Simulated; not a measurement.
## Calculated coordination and ¹⁷O quadrupole coupling for Ca2Al2SiH2O8

Cell: a Materials Project structure (computed, not necessarily an observed phase), atoms as given.

```cif
data_Ca2Al2SiH2O8
_symmetry_space_group_name_H-M 'I-42m'
_symmetry_Int_Tables_number 121
_cell_length_a 8.8407
_cell_length_b 8.8407
_cell_length_c 8.7743
_cell_angle_alpha 90.000
_cell_angle_beta 90.000
_cell_angle_gamma 90.000
loop_
_atom_site_label
_atom_site_type_symbol
_atom_site_symmetry_multiplicity
_atom_site_Wyckoff_symbol
_atom_site_fract_x
_atom_site_fract_y
_atom_site_fract_z
Ca Ca 8 i 0.3578 0.3578 0.3547
Al Al 8 g 0.0000 0.2528 0.5000
Si Si 4 d 0.5000 0.0000 0.2500
H H 8 i 0.1862 0.1862 0.1599
O15 O 8 i 0.3525 0.3525 0.0786
O16 O 16 j 0.3699 0.0783 0.3558
O27 O 8 i 0.1153 0.1153 0.1176
```

One atom of each set is listed; the run and its k-mesh use a cell of 30 atoms with edges of 7.64, 7.64, 7.64 Å.

Method: Kohn–Sham DFT, r2SCAN, plane waves and PAW, scalar-relativistic, 500 eV cutoff, Γ-centred 4×4×4 k-points, Fermi–Dirac smearing 0.02 eV.

Q(¹⁷O) = -25.58 mb.

Q: Order the O environments from the weakest to the strongest quadrupole coupling.
A. O27: 1 H at 0.96 Å; also 3 Ca at 2.30–2.33 Å
B. O16: 1 Si at 1.63 Å, 1 Al at 1.78 Å, angle 131°; also 1 Ca at 2.47 Å
C. O15: 2 Al at 1.74 Å, angle 130°; also 1 H at 2.20 Å, 1 Ca at 2.42 Å

A: C (1.84 MHz, η = 0.75), B (3.56 MHz, η = 0.56), A (7.72 MHz, η = 0.01).

At O27 V_zz points along its bond to H (within 1°).

Cost: the run behind this (30 atoms in its input) took 84 s on one thread of Intel Xeon Platinum 8488C (Sapphire Rapids). The command was `dft run input.yaml --threads 1 --pin off --max-ram 2560MiB --backend cpu --events-out ev --progress --plain --runs-dir out`. The host was shared, so the time is rough. The program was a development build.
